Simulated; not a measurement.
CdTe (P6_3mc) from a database of computed structures, relaxed with r2SCAN. Space group P6_3mc (No. 186), hexagonal; a = 4.634 Å, c = 7.596 Å in the conventional setting, 35.32 Å³ an atom. Cd is surrounded by 4 Te at 2.84 Å; Te is surrounded by 4 Cd at 2.84 Å.

```cif
data_structure
_symmetry_space_group_name_H-M 'P6_3mc'
_symmetry_Int_Tables_number 186
_cell_length_a 4.6341
_cell_length_b 4.6341
_cell_length_c 7.5963
_cell_angle_alpha 90.000
_cell_angle_beta 90.000
_cell_angle_gamma 120.000
_cell_volume 141.27
loop_
_atom_site_label
_atom_site_type_symbol
_atom_site_symmetry_multiplicity
_atom_site_Wyckoff_symbol
_atom_site_fract_x
_atom_site_fract_y
_atom_site_fract_z
_atom_site_occupancy
Cd1 Cd 2 b 0.33333 0.66667 0.00027 1
Te1 Te 2 b 0.33333 0.66667 0.37473 1
```

The questions ask for values computed with a plane-wave code on this geometry. (Simulation; no magnetic order is allowed.)

**Question.** What gap does r2SCAN give, and where are the band edges?

**Answer.** The r2SCAN gap is direct at Γ: 1.21 eV.

**Question.** Estimate the gap with PBE+SOC on 6×6×4.

**Answer.** PBE+SOC gives a direct gap of 0.43 eV at Γ. Spin-orbit coupling itself accounts for -0.27 eV. The gap differs by -0.78 eV from r2SCAN's.

**Question.** What does HSE06 give for the gap (6×6×2 mesh)?

**Answer.** The HSE06 gap is direct at Γ: 1.55 eV. The gap differs by +0.34 eV from r2SCAN's.

**Question.** Order these levels by the gap that they give, smallest first.
A. PBE
B. r2SCAN
C. HSE06
D. LDA
E. PBE0

**Answer.** D (0.44 eV), A (0.70 eV), B (1.21 eV), C (1.55 eV), E (2.14 eV).

**Question.** How do the levels compare, in gap and in cost?

**Answer.** r2SCAN covers 60 % of the step from PBE to HSE06, while HSE06 needs about 11 times r2SCAN's cost (on a coarser mesh). For gaps to 0.1 eV, spin-orbit coupling (up to 0.27 eV here) has to be included. All these functionals give a gap of the same kind, direct.

Only the levels marked +SOC include spin-orbit coupling.

The meshes of the hybrids are coarse, so their gaps aren't converged to the digits shown.

Cost: 8 timed runs behind this (inputs of 4 atoms) took 14 s to 5.2 min of wall time each (median 61 s), on 2 threads of Arm Neoverse N1. For example: LDA single point, 14 s; r2SCAN single point, 27 s; PBE band structure, 33 s; r2SCAN relaxation, 80 s; HSE06 single point, 5.1 min; PBE0 single point, 5.2 min. Launch command: `dft run input.yaml --threads 2 --pin off --max-ram 2211MiB --backend cpu --events-out ev --progress --plain --runs-dir out`. The times give a sense of scale, and aren't a controlled comparison. The hosts were shared, so the times are rough. The program was a development build.
